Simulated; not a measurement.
# InPS4: Wannier functions and tight-binding models

Where do the localised orbitals of InPS4 sit, how far are they spread, and how do the settings change that? The runs, in order: PBE, anion s p, 4×4×4; PBE, anion s p, 6×6×6; PBE, anion p, 4×4×4; PBE, all s p, disentangled, 4×4×4; PBE, cation s and anion p, disentangled, 4×4×4; r2SCAN, anion s p, 4×4×4; r2SCAN, anion p, 4×4×4; r2SCAN, all s p, disentangled, 4×4×4 (level, trial orbitals, Wannier mesh).

Program: an electronic-structure code. Level of theory: plane waves, PAW. These are calculated values, not measurements.

1 further run of the same task is left out (it didn't finish).

## 1. The structure to begin with

The structure is tetragonal, space group I-4 (No. 82). Conventional cell: a = 5.767 Å, b = 5.767 Å, c = 9.021 Å, α = 90.00°, β = 90.00°, γ = 90.00°. In (site symmetry -4) is surrounded by 4 S at 2.50 Å. Around P (site symmetry -4) lie 4 S at 2.05 Å. S (site symmetry 1) is surrounded by 1 P at 2.05 Å and 1 In at 2.50 Å.

As a file:

```
In P S
1.0
    -2.88349    2.88349    4.51046
     2.88349   -2.88349    4.51046
     2.88349    2.88349   -4.51046
In P S
1 1 4
Direct
  0.00000 0.00000 0.00000
  0.25000 0.75000 0.50000
  0.36131 0.43539 0.53554
  0.56461 0.10015 0.92592
  0.89985 0.82577 0.46446
  0.17423 0.63869 0.07408
```

The cell was relaxed beforehand with r2SCAN; those runs aren't shown. No run includes spin-orbit coupling, which matters for In.

## 2. PBE, anion s p, 4×4×4

The input, input.yaml:

```yaml
crystal:
  lattice:
    - [-2.8834913053, 2.8834913053, 4.5104629513]
    - [2.8834913053, -2.8834913053, 4.5104629513]
    - [2.8834913053, 2.8834913053, -4.5104629513]
  atoms:
    - { symbol: In, position: [0.0, 0.0, 0.0] }
    - { symbol: P, position: [0.25, 0.75, 0.5] }
    - { symbol: S, position: [0.3613109338, 0.4353892199, 0.5355363233] }
    - { symbol: S, position: [0.5646107801, 0.1001471034, 0.9259217139] }
    - { symbol: S, position: [0.8998528966, 0.8257746105, 0.4644636767] }
    - { symbol: S, position: [0.1742253895, 0.6386890662, 0.0740782861] }
kpoints:
  mp_grid: { grid: [6, 6, 6] }
  band_path:
    path:
      - [[0.0, 0.0, 0.0], [1.970502452184e-18, -1.970502452184e-18, 0.5], [0.25, 0.25, 0.25], [1.4013429925e-17, 0.5, -1.4013429925e-17], [0.0, 0.0, 0.0], [0.5, 0.5, -0.5], [0.35217274497, 0.64782725503, -0.35217274497]]
      - [[-0.35217274497, 0.35217274497, 0.35217274497], [0.0, 0.0, 0.0]]
      - [[1.970502452184e-18, -1.970502452184e-18, 0.5], [-0.2043454899401, 0.2043454899401, 0.5]]
      - [[0.5, 0.5, -0.2043454899401], [0.5, 0.5, -0.5]]
    npoints: 10
hamiltonian:
  xc: pbe
scf:
  occupations: { method: fixed }
  n_extra_bands: 6
output:
  forces: false
  stress: false
  eigenvalues: true
  wannier:
    kmesh: [4, 4, 4]
    projections:
      - { species: S, l: s, shell: 3 }
      - { species: S, l: p, shell: 3 }
      - { species: P, l: s, shell: 3 }
      - { species: P, l: p, shell: 3 }
    minimise: true
    write_hr: true
    conv_tol: 1.0e-08
    max_iter: 3000
```

On the command line:

```
$ dft run input.yaml --threads 2 --pin off --max-ram 20275MiB --backend cpu --events-out ev --progress --plain --runs-dir out
```

Standard output:

```text
scf.n_extra_bands = 6 over 21 filled bands (N_el = 42.0): the run solves 27 bands
Engine: dft, x86_64-unknown-linux-gnu
Pseudopotentials: kind: paw
Pseudopotential: In, paw, valence charge 13, recommended cutoff 420 eV (normal), In.paw
Pseudopotential: P, paw, valence charge 5, recommended cutoff 420 eV (normal), P.paw
Pseudopotential: S, paw, valence charge 6, recommended cutoff 420 eV (normal), S.paw
Functional definition: PBE
  parameter kappa = 0.804
  parameter beta = 0.06672455060314922
  exchange = pbe_x(kappa = kappa, mu = beta*pi^2/3)
  correlation = pbe_c(beta = beta)
Crystal: 6 atoms, lattice volume = 150.009 Å³
Basis set: ecut = 420 eV, 2911 PW (Γ)
Bands: 27, of which v1, the nominal top of the filled ones, is band 21 counted from 1 (20 counted from 0)
Symmetry: 4 space group operations
Space group: I-4 (ITA 82), of the structure as read, at distance tolerance 5.3e-5 Å
k-points: 36 of 216 (time reversal used)
Non-local potential: In, projectors of the file, l = 0: 2, l = 1: 2, l = 2: 2, l = 3: 2
Non-local potential: P, projectors of the file, l = 0: 2, l = 1: 2, l = 2: 2
Non-local potential: S, projectors of the file, l = 0: 2, l = 1: 2, l = 2: 2
PAW form: soft (Blöchl's): semilocal exchange-correlation on the pseudo side does not see the compensation charge
PAW one-centre angular grid: In, 590 points (default); XC on 64 Gauss nodes
PAW one-centre angular grid: P, 110 points (default); XC on 64 Gauss nodes
PAW one-centre angular grid: S, 110 points (default); XC on 64 Gauss nodes
Initial density: superposition of atomic densities (neutral atoms: chi_scale 0, normalization atom), corrected by the library's trained network
Initial wavefunctions: pseudopotential atomic-orbital guess
Functional: x = pbe(κ = 0.804, μ = 0.2195149727645171), c = pbe(β = 0.06672455060314922)
SCF iter   1: F=—  HF=-9963.982959 eV  |F-HF|=—  |Δ(HF+E_count)|=         —  Δρ=1.23e-3  dr2=1.50e-3  ethr=1.77e-3  ⟨swp⟩=5.4  Hψ=4397  notcnv=0  defer=142
preconditioner: auto → Resta (q_TF=auto, 2.207 Å⁻¹)  ε∞=3.9  [insulator: Δε(μ)=2.417 eV  Ē_g=11.632 eV  n_scr=26 (ndim 8)  ℏωp=19.6 eV  f_vac=0.040  ε∞_Penn≈3.9]
SCF iter   2: F=—  HF=-9963.982550 eV  |F-HF|=—  |Δ(HF+E_count)|=   4.08e-4  Δρ=7.48e-4  dr2=7.49e-4  ethr=3.58e-6  ⟨swp⟩=3.1  Hψ=2454  notcnv=0  defer=144
SCF iter   3: F=—  HF=-9963.982839 eV  |F-HF|=—  |Δ(HF+E_count)|=   2.89e-4  Δρ=2.80e-4  dr2=6.95e-5  ethr=1.78e-6  ⟨swp⟩=2.0  Hψ=1376  notcnv=0  defer=144
SCF iter   4: F=—  HF=-9963.983007 eV  |F-HF|=—  |Δ(HF+E_count)|=   1.67e-4  Δρ=7.30e-5  dr2=1.15e-5  ethr=1.65e-7  ⟨swp⟩=2.0  Hψ=1678  notcnv=0  defer=126
SCF iter   5: F=—  HF=-9963.983008 eV  |F-HF|=—  |Δ(HF+E_count)|=   1.09e-6  Δρ=3.15e-5  dr2=2.55e-6  ethr=2.73e-8  ⟨swp⟩=2.3  Hψ=1607  notcnv=0  defer=134
SCF iter   6: F=-9963.983008 eV  HF=-9963.983008 eV  |F-HF|=1.00e-8  |Δ(HF+E_count)|=   5.36e-8  Δρ=5.60e-6  dr2=7.11e-8  ethr=2.38e-10  ⟨swp⟩=10.1  Hψ=5325  notcnv=0
SCF 1 converged in 6 iterations: F = -9963.983008 eV  dr2 = 7.11e-8
NSCF: frozen V_eff on 94 k-points
NSCF: frozen V_eff on 16 k-points
the Wannier pass solved 16 of the 64 points of its mesh, and has the states at the others by symmetry: states obtained by the crystal's operations at points that were solved too leave a residual of 1.42e-13 eV (read by the count's bands and the next), within 1.11e-5 eV
NSCF: frozen V_eff on 16 k-points
the Wannier pass solved 16 of the 64 points of its mesh, and has the states at the others by symmetry: states obtained by the crystal's operations at points that were solved too leave a residual of 2.42e-13 eV (read by the count's bands and the next), within 1.11e-5 eV
SCF converged after 6 iterations
Free energy (F): -9963.983008 eV
Harris-Foulkes:  -9963.983008 eV  (|F-HF|=1.00e-8)
Internal energy: -9963.983008 eV  (E = F + TS)
E sigma→0 (E₀):  -9963.983008 eV
Fermi energy:    3.985121 eV
--- Per-component energies (eV) ---
  E_band       = -146.364626
  E_kinetic    = 743.142794
  E_local      = -2329.347013  (includes V_loc(G=0)·N_el)
  E_nonlocal   = 515.561883
  E_hartree    = 883.342259
  E_xc         = -664.558196
  E_vxc        = -508.822494  (∫ρ·V_xc dr)
  E_paw        = -7127.259489  (= ΣΔE_a)
  E_vpaw       = -333.582084  (= ΣTr[D̂ρ^β])
  E_aug_tail   = 0.000036  (compensation charges beyond the density's cutoff)
  E_ewald      = -1984.865282
  E_smearing   = -0.000000  (= −TS)
  E_closure    = 0.000000  (closes the sum)
  Σ components = -9963.983008   (vs F -9963.983008, Δ=0.00e0)
--- Band table (eV; the first three rows and the last of 36) ---
  k-point 0: bands = ["-11.2989", "-10.1691", "-10.0857", "-10.0857", "-9.8514", "-9.8448", "-7.9663", "-7.9663", "-7.5112", "-4.6504", "-1.1208", "-1.1208", "-0.4435", "0.0888", "0.9907", "2.1740", "2.6162", "2.6162", "3.3481", "3.3481", "3.5785", "6.4086", "7.2073", "7.7343", "8.8902", "8.8902", "9.6885"]
  k-point 1: bands = ["-11.2713", "-10.1767", "-10.0804", "-10.0369", "-9.8507", "-9.8436", "-8.0946", "-7.9990", "-7.5760", "-4.4450", "-1.4653", "-1.0063", "-0.4790", "0.5350", "1.0894", "2.2476", "2.5180", "2.5945", "3.1513", "3.2723", "3.3788", "6.8350", "7.3670", "7.8694", "8.7799", "8.8902", "9.6702"]
  k-point 2: bands = ["-11.2186", "-10.1939", "-10.0683", "-9.9161", "-9.8456", "-9.8412", "-8.3446", "-8.0415", "-7.7414", "-3.9936", "-1.9520", "-0.7037", "-0.5670", "0.8781", "1.3331", "1.9553", "2.3097", "2.7172", "3.1569", "3.2204", "3.6857", "6.8679", "7.2941", "8.0532", "8.6227", "8.8348", "9.2895"]
  k-point 35: bands = ["-11.2119", "-10.0598", "-10.0598", "-9.9270", "-9.8815", "-9.7915", "-8.3992", "-8.0840", "-8.0840", "-3.5263", "-1.5361", "-0.5194", "-0.5194", "0.0295", "1.8457", "1.9877", "2.1876", "2.1876", "3.1900", "3.5652", "3.5652", "6.5904", "6.8937", "7.6959", "7.6959", "9.0215", "9.3893"]
Wannier search: line search 1 of at most 3000: gauge-dependent spread (as the search counts it) 11.3098799 Å², largest recent change 3.0e0 Å² and fall left 5.0e-2 Å² against conv_tol 1.0e-8 Å², 0 stops escaped
WARN: <dir> 16 periodic images of 16 elements of H(R) lie 4.88e-4 to 1.95e-3 Å beyond their element's nearest image, near the 9.77e-4 Å window within which an element is shared among its images; whether they share it moves the interpolated H(k) by 3.0e-3 eV (Frobenius norm, root mean square over the Brillouin zone); at the model's own mesh points H(k) does not change
```

Run time: 15 s. Hardware: 2 threads of AMD EPYC 7R13 (Zen 3), shared host; peak memory 0.68 GiB.

wannier.win names the bands that the functions span: 1, 7-21, combinations of 22-28 (counted from 1; 21 are filled). Combinations are drawn from entangled bands, so such a model needn't follow any one band.

The head of wannier.spreads.toml:

```toml
omega_i_ang2 = 36.7511732963694
omega_d_ang2 = 0.02972614746220061
omega_od_ang2 = 6.266573136543343
omega_total_ang2 = 43.047472580374944
least_projectability = 0.517294275363686
b_vectors_match_mmn = true
n_iter = 40
converged = true
rejected_fitted_steps = 0
```

The functions (centres in Å, on-site energies from the top of the filled bands):

```
 n      x       y       z  spread (Å²)  on-site (eV)  nearest atoms  distance (Å)
 1  1.818   0.912   1.502        2.674        -3.903             S3          0.53
 2  0.912   3.949  -1.502        2.674        -3.903             S4          0.53
 3  1.065   1.972   6.012        2.674        -3.903             S5          0.53
 4  1.972  -1.065   3.009        2.674        -3.903             S6          0.53
 5  2.058   1.273   0.894        1.677        -3.373             S3          0.42
 6  1.136   0.971   0.766        1.861        -4.700             S3          0.83
 7  1.594   1.703   1.337        1.561        -3.570             S3          0.44
 8  1.273   3.709  -0.894        1.677        -3.373             S4          0.42
 9  1.703   4.173  -1.337        1.561        -3.570             S4          0.44
10  0.971   4.631  -0.766        1.861        -4.700             S4          0.83
11  0.825   1.610   5.404        1.677        -3.373             S5          0.42
12  1.747   1.913   5.277        1.861        -4.700             S5          0.83
13  1.290   1.181   5.847        1.561        -3.570             S5          0.44
14  1.610  -0.825   3.617        1.677        -3.373             S6          0.42
15  1.181  -1.290   3.174        1.561        -3.570             S6          0.44
16  1.913  -1.747   3.744        1.861        -4.700             S6          0.83
17  2.482   0.330   2.609        2.989        -2.080             P2          0.63
18  3.213   0.402   1.902        2.989        -2.080             P2          0.63
19  3.285  -0.330   2.609        2.989        -2.080             P2          0.63
20  2.554  -0.402   1.902        2.989        -2.080             P2          0.63
```

The largest hoppings ⟨m, 0|H|n, R⟩, one of each Hermitian pair (moduli):

```csv
m,n,R,distance (Å),|t| (eV)
18,2,0 1 0,1.42,3.287
1,17,0 0 0,1.42,3.287
3,19,1 0 0,1.42,3.287
4,20,0 0 0,1.42,3.287
19,2,0 1 0,1.54,2.838
3,20,1 0 0,1.54,2.838
1,18,0 0 0,1.54,2.838
4,17,0 0 0,1.54,2.838
14,15,0 0 0,0.77,2.589
11,13,0 0 0,0.77,2.589
5,7,0 0 0,0.77,2.589
8,9,0 0 0,0.77,2.589
4,14,0 0 0,0.75,2.564
1,5,0 0 0,0.75,2.564
```

Interpolated bands at the corners of the path, eV from the top of the filled bands (the lowest 12 left out):

```
point    e13    e14    e15    e16   e17   e18   e19   e20
    Γ  -1.37  -0.64  -0.64  -0.41  3.53  3.75  4.91  4.91
    X  -1.30  -0.66  -0.56   0.00  3.16  3.95  4.45  5.29
    P  -1.21  -0.60  -0.51  -0.37  3.09  3.85  4.45  4.89
    N  -1.33  -1.12  -0.43  -0.30  3.49  4.13  4.47  5.33
    Γ  -1.37  -0.64  -0.64  -0.41  3.53  3.75  4.91  4.91
    M  -1.80  -0.80  -0.42  -0.42  2.63  3.71  3.71  5.04
    S  -1.18  -1.00  -0.63  -0.22  2.95  3.76  4.39  4.83
  S_0  -1.18  -1.00  -0.63  -0.22  2.95  3.76  4.39  4.83
    Γ  -1.37  -0.64  -0.64  -0.41  3.53  3.75  4.91  4.91
    X  -1.30  -0.66  -0.56   0.00  3.16  3.95  4.45  5.29
    R  -1.28  -0.86  -0.46  -0.18  3.07  4.02  4.31  4.57
    G  -1.28  -0.86  -0.46  -0.18  3.07  4.02  4.31  4.57
    M  -1.80  -0.80  -0.42  -0.42  2.63  3.71  3.71  5.04
```

Along the path each interpolated band stays within 0.00, 0.01, 0.01, 0.01, 0.01, 0.01, 0.02, 0.01, 0.01, 0.01, 0.02, 0.01 and so on, 0.44 at most for the rest, eV of the nearest computed level, from the lowest band up.

## 3. PBE, anion s p, 6×6×6

Edit input.yaml of step 2 so:

```diff
@@ -31,3 +31,3 @@
   wannier:
-    kmesh: [4, 4, 4]
+    kmesh: [6, 6, 6]
     projections:
@@ -41 +41,5 @@
     max_iter: 3000
+  write_density: true
+  write_potential: true
+  elf: true
+  volumetric_format: npy
```

On the command line:

```
$ dft run input.yaml --threads 2 --pin off --max-ram 20275MiB --backend cpu --events-out ev --progress --plain --runs-dir out
```

Standard output (excerpt; [...] marks lines left out):

```text
scf.n_extra_bands = 6 over 21 filled bands (N_el = 42.0): the run solves 27 bands
[...]
[... 5 set-up lines as earlier in the session ...]
[...]
SCF converged after 6 iterations
Free energy (F): -9963.983008 eV
[...]
E sigma→0 (E₀):  -9963.983008 eV
Fermi energy:    3.985121 eV
[...]
--- Band table (eV; the first three rows and the last of 36) ---
[... band rows left out ...]
[...]
Wannier search: line search 1 of at most 3000: gauge-dependent spread (as the search counts it) 11.4255906 Å², largest recent change 3.8e0 Å² and fall left 4.5e-2 Å² against conv_tol 1.0e-8 Å², 0 stops escaped
```

Wall time 26 s (2 threads of AMD EPYC 7R13 (Zen 3), shared host); peak memory 1.1 GiB.

wannier.win names the bands that the functions span: 1, 7-21, combinations of 22-28 (counted from 1; 21 are filled). Combinations are drawn from entangled bands, so such a model needn't follow any one band.

The head of wannier.spreads.toml:

```toml
omega_i_ang2 = 42.25649887097029
omega_d_ang2 = 0.035579401834521136
omega_od_ang2 = 6.178255068587379
omega_total_ang2 = 48.47033334139219
least_projectability = 0.46905505635882444
b_vectors_match_mmn = true
n_iter = 37
converged = true
rejected_fitted_steps = 0
```

The functions (centres in Å, on-site energies from the top of the filled bands):

```csv
n,x,y,z,spread (Å²),on-site (eV),nearest atoms,distance (Å)
1,1.823,0.899,1.511,3.179,-3.915,S3,0.55
2,0.899,3.944,-1.511,3.179,-3.915,S4,0.55
3,1.061,1.985,6.021,3.179,-3.915,S5,0.55
4,1.985,-1.061,3.000,3.179,-3.915,S6,0.55
5,2.059,1.273,0.904,1.779,-3.362,S3,0.41
6,1.145,0.970,0.763,2.000,-4.689,S3,0.82
7,1.591,1.692,1.336,1.678,-3.545,S3,0.43
8,1.273,3.708,-0.904,1.779,-3.362,S4,0.41
9,1.692,4.176,-1.336,1.678,-3.545,S4,0.43
10,0.970,4.622,-0.763,2.000,-4.689,S4,0.82
11,0.824,1.611,5.414,1.779,-3.362,S5,0.41
12,1.738,1.914,5.273,2.000,-4.689,S5,0.82
13,1.292,1.192,5.847,1.678,-3.545,S5,0.43
14,1.611,-0.824,3.607,1.779,-3.362,S6,0.41
15,1.192,-1.292,3.174,1.678,-3.545,S6,0.43
16,1.914,-1.738,3.747,2.000,-4.689,S6,0.82
17,2.485,0.321,2.601,3.482,-2.110,P2,0.62
18,3.205,0.399,1.909,3.482,-2.110,P2,0.62
19,3.282,-0.321,2.601,3.482,-2.110,P2,0.62
20,2.562,-0.399,1.909,3.482,-2.110,P2,0.62
```

Along the path each interpolated band stays within 0.01, 0.00, 0.00, 0.00, 0.00, 0.00, 0.01, 0.01, 0.00, 0.00, 0.00, 0.00 and so on, 0.47 at most for the rest, eV of the nearest computed level, from the lowest band up.

[end of part 1 of 4]
